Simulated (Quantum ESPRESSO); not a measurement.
# Ru (P6_3/mmc) in Quantum ESPRESSO: further runs, part 2 of 2

Quantum ESPRESSO 7.5. The steps go on from the part before.

### Step 3. Single point, PBE, 12.76 Å³/atom

Contents of pw.in:

```
&CONTROL
  calculation = 'scf'
  prefix = 'pwscf'
  outdir = './tmp'
  pseudo_dir = './pseudo'
  tprnfor = .true.
  tstress = .true.
  disk_io = 'nowf'
/
&SYSTEM
  ibrav = 0
  nat = 2
  ntyp = 1
  ecutwfc = 84
  nbnd = 24
  occupations = 'smearing'
  smearing = 'fd'
  degauss = 0.00367493
/
&ELECTRONS
  conv_thr = 4d-10
  electron_maxstep = 120
  mixing_beta = 0.5
/
ATOMIC_SPECIES
Ru   101.0700 Ru.upf
CELL_PARAMETERS angstrom
   2.6505640930    0.0000000000    0.0000000000
  -1.3252820465    2.2954558389    0.0000000000
   0.0000000000    0.0000000000    4.1944897589
ATOMIC_POSITIONS crystal
Ru     0.6666666667    0.3333333333    0.7500000000
Ru     0.3333333333    0.6666666667    0.2500000000
K_POINTS automatic
11 11 6 0 0 0
```

Potentials or basis: unnamed-code NC SR PBE.

On the command line:

```console
OMP_NUM_THREADS=1 pw.x -in pw.in > pw.out
```

pw.out:

```text
[... set-up lines left out ...]
     Self-consistent Calculation

     iteration #  1     ecut=    84.00 Ry     beta= 0.50
     Davidson diagonalization with overlap
     ethr =  1.00E-02,  avg # of iterations =  5.0

     Threshold (ethr) on eigenvalues was too large:
     Diagonalizing with lowered threshold

     Davidson diagonalization with overlap
     ethr =  7.41E-04,  avg # of iterations =  1.4

     total energy              =    -404.26495307 Ry
     estimated scf accuracy    <       0.24263834 Ry

     iteration #  2     ecut=    84.00 Ry     beta= 0.50
     Davidson diagonalization with overlap
     ethr =  7.58E-04,  avg # of iterations =  2.1

     total energy              =    -404.31449574 Ry
     estimated scf accuracy    <       0.00477003 Ry

     iteration #  3     ecut=    84.00 Ry     beta= 0.50
     Davidson diagonalization with overlap
     ethr =  1.49E-05,  avg # of iterations =  5.8

     total energy              =    -404.31485862 Ry
     estimated scf accuracy    <       0.00100634 Ry

     iteration #  4     ecut=    84.00 Ry     beta= 0.50
     Davidson diagonalization with overlap
     ethr =  3.14E-06,  avg # of iterations =  2.3

     total energy              =    -404.31490289 Ry
     estimated scf accuracy    <       0.00003350 Ry

     iteration #  5     ecut=    84.00 Ry     beta= 0.50
     Davidson diagonalization with overlap
     ethr =  1.05E-07,  avg # of iterations =  2.0

     total energy              =    -404.31491565 Ry
     estimated scf accuracy    <       0.00000116 Ry

     iteration #  6     ecut=    84.00 Ry     beta= 0.50
     Davidson diagonalization with overlap
     ethr =  3.64E-09,  avg # of iterations =  2.1

     total energy              =    -404.31491603 Ry
     estimated scf accuracy    <       0.00000015 Ry

     iteration #  7     ecut=    84.00 Ry     beta= 0.50
     Davidson diagonalization with overlap
     ethr =  4.70E-10,  avg # of iterations =  2.0

     total energy              =    -404.31491606 Ry
     estimated scf accuracy    <          6.1E-10 Ry

     iteration #  8     ecut=    84.00 Ry     beta= 0.50
     Davidson diagonalization with overlap
     ethr =  1.92E-12,  avg # of iterations =  5.1

     End of self-consistent calculation

          k = 0.0000 0.0000 0.0000 (  2249 PWs)   bands (ev):

   -47.7330 -47.4688 -18.3440 -17.2011 -17.2011 -16.9952 -16.9952 -16.9418
    17.2020  18.8422  22.6976  22.6976  22.8971  23.4526  23.4526  24.0310
    24.0310  26.8531  26.8531  26.9208  36.6453  40.3267  42.8357  43.6442

          k = 0.0000 0.0000 0.1053 (  2273 PWs)   bands (ev):

   -47.7157 -47.4869 -18.2546 -17.1874 -17.1874 -17.0409 -17.0091 -17.0091
    17.5285  18.9587  22.5344  22.5344  22.7349  23.2602  23.2602  24.4614
    24.4614  25.9349  26.8675  26.8675  37.9366  39.7847  42.7897  44.0479

          k = 0.0000 0.0000 0.2106 (  2267 PWs)   bands (ev):

   -47.6680 -47.5359 -18.0075 -17.3073 -17.1500 -17.1500 -17.0471 -17.0471
    18.3716  19.2060  22.4035  22.4035  22.4286  22.8588  22.8588  24.0442
    25.3190  25.3190  26.7120  26.7120  39.4761  40.4071  41.7091  45.4746

          k = 0.0000 0.0000-0.3160 (  2256 PWs)   bands (ev):

   -47.6023 -47.6023 -17.6622 -17.6622 -17.0987 -17.0987 -17.0987 -17.0987
    19.1537  19.1537  22.5208  22.5208  22.5208  22.5208  22.6405  22.6405
    26.1657  26.1657  26.1657  26.1657  39.9172  39.9172  44.1505  44.1505

          k = 0.0000 0.1050 0.0000 (  2259 PWs)   bands (ev):

   -47.7176 -47.4627 -18.3096 -17.2747 -17.2258 -17.0712 -17.0050 -16.9577
    17.5247  19.0881  22.1923  22.9678  23.2614  23.3818  23.6635  23.7022
    23.8284  25.0886  26.9811  29.1604  36.5943  40.9088  43.2052  44.1299

          k = 0.0000 0.1050 0.1053 (  2248 PWs)   bands (ev):

   -47.7009 -47.4801 -18.2265 -17.2580 -17.2112 -17.1309 -17.0200 -17.0064
    17.8368  19.2161  22.1879  22.7512  22.8280  22.9767  23.4915  24.2828
    24.3396  24.8972  26.9630  28.4233  37.9167  40.3690  43.1951  44.3301

          k = 0.0000 0.1050 0.2106 (  2245 PWs)   bands (ev):

   -47.6548 -47.5274 -17.9971 -17.3553 -17.2102 -17.1711 -17.0763 -17.0608
    18.6532  19.4986  22.1444  22.3337  22.3952  22.6074  23.0851  23.8459
    25.2379  25.3909  26.7362  27.3462  40.0355  40.3591  42.1659  45.3284

          k = 0.0000 0.1050-0.3160 (  2250 PWs)   bands (ev):

   -47.5914 -47.5914 -17.6782 -17.6782 -17.1455 -17.1455 -17.1161 -17.1161
    19.4553  19.4553  21.8865  21.8865  22.7358  22.7358  22.8619  22.8619
    26.1249  26.1249  26.3910  26.3910  40.3588  40.3588  44.1980  44.1980

          k = 0.0000 0.2099 0.0000 (  2257 PWs)   bands (ev):

   -47.6752 -47.4474 -18.2121 -17.4721 -17.2895 -17.2701 -17.0336 -17.0057
    18.3756  19.6096  21.6368  22.4214  22.9886  23.3677  23.7425  24.0621
    24.2448  24.4131  27.2402  31.6098  36.4105  41.7661  43.4938  44.6371

          k = 0.0000 0.2099 0.1053 (  2246 PWs)   bands (ev):

   -47.6601 -47.4629 -18.1509 -17.4448 -17.3319 -17.2726 -17.0510 -17.0374
    18.6144  19.7676  21.6951  22.1282  22.6782  23.1408  23.8563  24.0742
    24.3994  24.7675  27.1507  30.4066  37.8640  41.5117  43.2312  43.9247

          k = 0.0000 0.2099 0.2106 (  2240 PWs)   bands (ev):

   -47.6189 -47.5051 -17.9829 -17.5175 -17.3512 -17.2263 -17.1233 -17.0984
    19.2507  20.1595  21.3806  21.8651  22.2084  23.0851  23.4975  23.7191
    25.1745  25.6688  26.7789  28.5527  40.1661  41.2635  42.9693  44.0064

          k = 0.0000 0.2099-0.3160 (  2234 PWs)   bands (ev):

   -47.5622 -47.5622 -17.7508 -17.7508 -17.2392 -17.2392 -17.1626 -17.1626
    20.0341  20.0341  21.2795  21.2795  22.7630  22.7630  23.3066  23.3066
    26.0677  26.0677  26.9561  26.9561  41.2153  41.2153  43.7333  43.7333
[... 267 lines left out ...]
   -47.4873 -47.4243 -17.9562 -17.8188 -17.6839 -17.6162 -17.4037 -17.3524
    19.5795  20.5041  20.7381  21.6071  22.1383  23.0001  24.0293  25.9459
    27.2215  27.2707  30.6602  34.5669  35.2886  38.2563  39.6610  41.5152

          k = 0.2727 0.4724 0.1053 (  2236 PWs)   bands (ev):

   -47.4830 -47.4285 -17.9637 -17.9503 -17.6870 -17.5450 -17.4096 -17.2700
    19.6790  20.5367  20.9116  21.0861  22.7397  22.7449  23.9596  25.9641
    26.5626  27.4383  30.9420  34.4055  35.8672  37.3192  40.4996  41.6176

          k = 0.2727 0.4724 0.2106 (  2243 PWs)   bands (ev):

   -47.4714 -47.4399 -18.0615 -18.0217 -17.7056 -17.5416 -17.2996 -17.1843
    19.8637  20.2942  21.0732  21.3967  22.2999  23.0566  23.8856  25.0684
    26.5535  27.5719  31.4637  33.4253  37.2061  37.4642  39.8715  40.2756

          k = 0.2727 0.4724-0.3160 (  2248 PWs)   bands (ev):

   -47.4557 -47.4557 -18.0809 -18.0809 -17.6315 -17.6315 -17.1920 -17.1920
    20.0320  20.0320  21.4326  21.4326  22.6036  22.6036  24.1383  24.1383
    27.2268  27.2268  32.2465  32.2465  38.5190  38.5190  38.9019  38.9019

          k = 0.2727 0.5774 0.0000 (  2224 PWs)   bands (ev):

   -47.4621 -47.4351 -17.9737 -17.7474 -17.7279 -17.5829 -17.4635 -17.4410
    19.4408  20.5916  20.8453  21.7319  22.2815  22.6906  24.2887  26.4946
    26.9392  27.1772  32.2274  33.0456  34.4006  39.5959  41.0233  41.4989

          k = 0.2727 0.5774 0.1053 (  2236 PWs)   bands (ev):

   -47.4603 -47.4368 -17.9836 -17.8537 -17.8202 -17.5069 -17.4352 -17.3305
    19.6148  20.6590  20.7744  21.4379  22.3836  22.8031  24.2379  26.4310
    26.5533  27.0507  32.6610  33.1934  34.9774  38.8694  39.4842  41.1035

          k = 0.2727 0.5774 0.2106 (  2232 PWs)   bands (ev):

   -47.4552 -47.4417 -18.0509 -17.9986 -17.7979 -17.5901 -17.2682 -17.2120
    19.9469  20.5997  20.8959  21.1587  22.4643  22.8660  24.1906  25.1201
    26.7246  27.1195  33.4079  33.5896  36.3655  37.7940  38.0568  39.7489

          k = 0.2727 0.5774-0.3160 (  2254 PWs)   bands (ev):

   -47.4484 -47.4484 -18.0719 -18.0719 -17.6987 -17.6987 -17.1851 -17.1851
    20.2325  20.2325  21.2023  21.2023  22.6115  22.6115  24.3424  24.3424
    26.9654  26.9654  33.8535  33.8535  37.1581  37.1581  38.3042  38.3042

     the Fermi energy is    25.4819 ev

!    total energy              =    -404.31491606 Ry
     estimated scf accuracy    <          1.2E-10 Ry
     smearing contrib. (-TS)   =      -0.00112431 Ry
     internal energy E=F+TS    =    -404.31379175 Ry

     The total energy is F=E-TS. E is the sum of the following terms:
     one-electron contribution =     -54.90886950 Ry
     hartree contribution      =      53.87894018 Ry
     xc contribution           =     -68.46448314 Ry
     ewald contribution        =    -334.81937929 Ry

     convergence has been achieved in   8 iterations

     Forces acting on atoms (cartesian axes, Ry/au):

     atom    1 type  1   force =     0.00000000   -0.00000000    0.00000000
     atom    2 type  1   force =     0.00000000    0.00000000    0.00000000

     Total force =     0.000000     Total SCF correction =     0.000000

     Computing stress (Cartesian axis) and pressure

          total   stress  (Ry/bohr**3)                   (kbar)     P=      283.73
   0.00189658  -0.00000000   0.00000000          279.00       -0.00        0.00
  -0.00000000   0.00189658  -0.00000000           -0.00      279.00       -0.00
   0.00000000   0.00000000   0.00199302            0.00        0.00      293.18

=------------------------------------------------------------------------------=
   JOB DONE.
=------------------------------------------------------------------------------=
```

It took 45 s on 1 thread of Arm Neoverse V1, shared host; peak memory 0.1 GiB.

Results:

```yaml
Free_energy: -5500.9847 eV
Pressure: 28.4 GPa
Band_gap_on_the_k_mesh: none (metal or under the smearing width)
```

### Step 4. Single point, PBE, 13.03 Å³/atom

Changes to pw.in since step 3:

```diff
@@ -27,5 +27,5 @@
 CELL_PARAMETERS angstrom
-   2.6505640930    0.0000000000    0.0000000000
-  -1.3252820465    2.2954558389    0.0000000000
-   0.0000000000    0.0000000000    4.1944897589
+   2.6692306523    0.0000000000    0.0000000000
+  -1.3346153261    2.3116215535    0.0000000000
+   0.0000000000    0.0000000000    4.2240293924
 ATOMIC_POSITIONS crystal
```

On the command line:

```console
OMP_NUM_THREADS=1 pw.x -in pw.in > pw.out
```

Wall time 50 s (1 thread of Arm Neoverse V1, shared host); peak memory 0.1 GiB.

It converged, with:

- Free energy: -5501.0657 eV
- Pressure: 19.5 GPa
- Band gap on the k mesh: none (metal or under the smearing width)

### Step 5. Single point, PBE, 13.30 Å³/atom

Changes to pw.in since step 4:

```diff
@@ -27,5 +27,5 @@
 CELL_PARAMETERS angstrom
-   2.6692306523    0.0000000000    0.0000000000
-  -1.3346153261    2.3116215535    0.0000000000
-   0.0000000000    0.0000000000    4.2240293924
+   2.6876397213    0.0000000000    0.0000000000
+  -1.3438198606    2.3275642749    0.0000000000
+   0.0000000000    0.0000000000    4.2531615502
 ATOMIC_POSITIONS crystal
```

On the command line:

```console
OMP_NUM_THREADS=1 pw.x -in pw.in > pw.out
```

Run time: 49 s. Hardware: 1 thread of Arm Neoverse V1, shared host; peak memory 0.09 GiB.

The run converged. Its results:

* Free energy: -5501.1183 eV
* Pressure: 11.5 GPa
* Band gap on the k mesh: none (metal or under the smearing width)

### Step 6. Single point, PBE, 13.57 Å³/atom

Changes to pw.in since step 5:

```diff
@@ -27,5 +27,5 @@
 CELL_PARAMETERS angstrom
-   2.6876397213    0.0000000000    0.0000000000
-  -1.3438198606    2.3275642749    0.0000000000
-   0.0000000000    0.0000000000    4.2531615502
+   2.7058000000    0.0000000000    0.0000000000
+  -1.3529000000    2.3432915376    0.0000000000
+   0.0000000000    0.0000000000    4.2819000000
 ATOMIC_POSITIONS crystal
```

Potentials or basis: unnamed-code NC SR PBE.

On the command line:

```console
OMP_NUM_THREADS=1 pw.x -in pw.in > pw.out
```

Wall time 49 s (1 thread of Arm Neoverse V1, shared host); peak memory 0.1 GiB.

The run converged. Its results:

| Quantity | Value |
| --- | --- |
| Free energy | -5501.1454 eV |
| Pressure | 4.5 GPa |
| Band gap on the k mesh | none (metal or under the smearing width) |

### Step 7. Single point, PBE, 13.85 Å³/atom

Changes to pw.in since step 6:

```diff
@@ -27,5 +27,5 @@
 CELL_PARAMETERS angstrom
-   2.7058000000    0.0000000000    0.0000000000
-  -1.3529000000    2.3432915376    0.0000000000
-   0.0000000000    0.0000000000    4.2819000000
+   2.7237197275    0.0000000000    0.0000000000
+  -1.3618598638    2.3588104769    0.0000000000
+   0.0000000000    0.0000000000    4.3102577801
 ATOMIC_POSITIONS crystal
```

On the command line:

```console
OMP_NUM_THREADS=1 pw.x -in pw.in > pw.out
```

It took 47 s on 1 thread of Arm Neoverse V1, shared host; peak memory 0.1 GiB.

Results (log left out):

```yaml
Free_energy: -5501.1499 eV
Pressure: -1.8 GPa
Band_gap_on_the_k_mesh: none (metal or under the smearing width)
```

### Step 8. Single point, PBE, 14.12 Å³/atom

Changes to pw.in since step 7:

```diff
@@ -27,5 +27,5 @@
 CELL_PARAMETERS angstrom
-   2.7237197275    0.0000000000    0.0000000000
-  -1.3618598638    2.3588104769    0.0000000000
-   0.0000000000    0.0000000000    4.3102577801
+   2.7414067149    0.0000000000    0.0000000000
+  -1.3707033574    2.3741278572    0.0000000000
+   0.0000000000    0.0000000000    4.3382472512
 ATOMIC_POSITIONS crystal
```

On the command line:

```console
OMP_NUM_THREADS=1 pw.x -in pw.in > pw.out
```

Run time: 48 s. Hardware: 1 thread of Arm Neoverse V1, shared host; peak memory 0.1 GiB.

It converged, with:

```yaml
Free_energy: -5501.1341 eV
Pressure: -7.5 GPa
Band_gap_on_the_k_mesh: none (metal or under the smearing width)
```

### Step 9. Single point, PBE, 14.39 Å³/atom

Changes to pw.in since step 8:

```diff
@@ -27,5 +27,5 @@
 CELL_PARAMETERS angstrom
-   2.7414067149    0.0000000000    0.0000000000
-  -1.3707033574    2.3741278572    0.0000000000
-   0.0000000000    0.0000000000    4.3382472512
+   2.7588683749    0.0000000000    0.0000000000
+  -1.3794341875    2.3892500984    0.0000000000
+   0.0000000000    0.0000000000    4.3658801443
 ATOMIC_POSITIONS crystal
```

Potentials or basis: unnamed-code NC SR PBE.

On the command line:

```console
OMP_NUM_THREADS=1 pw.x -in pw.in > pw.out
```

Run time: 50 s. Hardware: 1 thread of Arm Neoverse V1, shared host; peak memory 0.11 GiB.

The run converged. Its results:

- Free energy: -5501.1004 eV
- Pressure: -12.5 GPa
- Band gap on the k mesh: none (metal or under the smearing width)

### Step 10. Equation of state, PBE

Potentials or basis: unnamed-code NC SR PBE.

This step only gathers the single runs of the series.

Results:

```yaml
Equilibrium_volume: 13.77 Å³/atom
Bulk_modulus_at_fixed_shape_and_positions: 312 GPa
Pressure_derivative_of_the_bulk_modulus: 4.8
```

Energy against volume, from the lowest point:
```csv
volume (Å³/atom),energy (meV/atom)
12.760,82.59
13.032,42.07
13.303,15.80
13.575,2.23
13.846,0.00
14.118,7.86
14.389,24.71
```

Caveat: the cell was scaled at fixed shape and fractional positions, which overstates the stiffness of a crystal with free parameters, most of all of layers and chains.
